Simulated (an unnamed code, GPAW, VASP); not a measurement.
## SiC: programs and potentials compared

```
Si C
1.0
     0.00000    2.17900    2.17900
     2.17900    0.00000    2.17900
     2.17900    2.17900    0.00000
Si C
1 1
Direct
  0.00000 0.00000 0.00000
  0.75000 0.75000 0.75000
```

Alike in all runs: task single point; functional PBE; k mesh 10 × 10 × 10; occupations gaussian, width 0.025 eV; no spin polarisation; no spin-orbit coupling. Pressure is positive in compression and, in plane waves, holds the error of the finite cutoff.

| program and potentials | plane-wave cutoff (eV) | notes | band gap (eV) | pressure (GPa) |
| --- | --- | --- | --- | --- |
| GPAW, GPAW PAW data sets (gpaw-data 1.2.1) | 800 | - | 1.35 | 4.51 |
| VASP, PBE PAW files C, Si, 520 eV | 520 | - | 1.36 | 3.21 |
| unnamed code, all-electron LAPW, scalar-relativistic | - | - | 1.36 | 3.28 |

The band gap spans 1.35 (GPAW, GPAW PAW data sets (gpaw-data 1.2.1)) to 1.36 eV (unnamed code, all-electron LAPW, scalar-relativistic), with all-electron results at 1.36. The pressure spans 3.21 (VASP, PBE PAW files C, Si, 520 eV) to 4.51 GPa (GPAW, GPAW PAW data sets (gpaw-data 1.2.1)), with all-electron results at 3.28. The gap is indirect and read on the mesh alone.

The functional is the same throughout but for its coding, so the spread measures potentials, basis and numerics; runs on potential files found faulty are left out.

The three runs describe practically the same electronic structure, but they agree less well on the pressure. A gap is a difference of levels at fixed geometry, in which many errors of potential and basis cancel, whereas the pressure follows the volume derivative of the total energy and exposes them. VASP stays close to the all-electron 3.28 GPa, while GPAW lies clearly above it at 4.51 GPa. An incomplete plane-wave basis usually lowers the computed pressure, so the excess probably stems from the data sets or other numerics rather than from the cutoff.

The positive sign in every run means that the cell is smaller than PBE would choose, as expected near the experimental lattice constant, since PBE tends to underbind such covalent solids. The gap is well below the measured one of cubic SiC. Because the all-electron run shares this deficit, it belongs to the semilocal functional, whose Kohn-Sham gap lacks the derivative discontinuity, and not to the potentials. Agreement between programs therefore supports their numerical consistency, not the accuracy of the gap.

Time and hardware:

|  | GPAW | VASP | unnamed code |
| --- | --- | --- | --- |
| wall time | - | - | 10 s |
| run on | 1 thread | 1 core | 1 thread |
| processor | Intel Xeon Platinum 8488C (Sapphire Rapids) | Intel Xeon Platinum 8488C (Sapphire Rapids) | Intel Xeon at 2.5 GHz (Skylake/Cascade Lake) |
| launch command | `OMP_NUM_THREADS=1 python run.py` | `mpirun -np 1 vasp_std > vasp.out` | `dft run input.yaml --threads 1 --pin off --max-ram 3072MiB --backend cpu --events-out ev --progress --plain --runs-dir out` |

Each time is that of a single run on a host shared with other jobs, which can slow it. A time includes anything else that the run computed. The unnamed code was a development build.
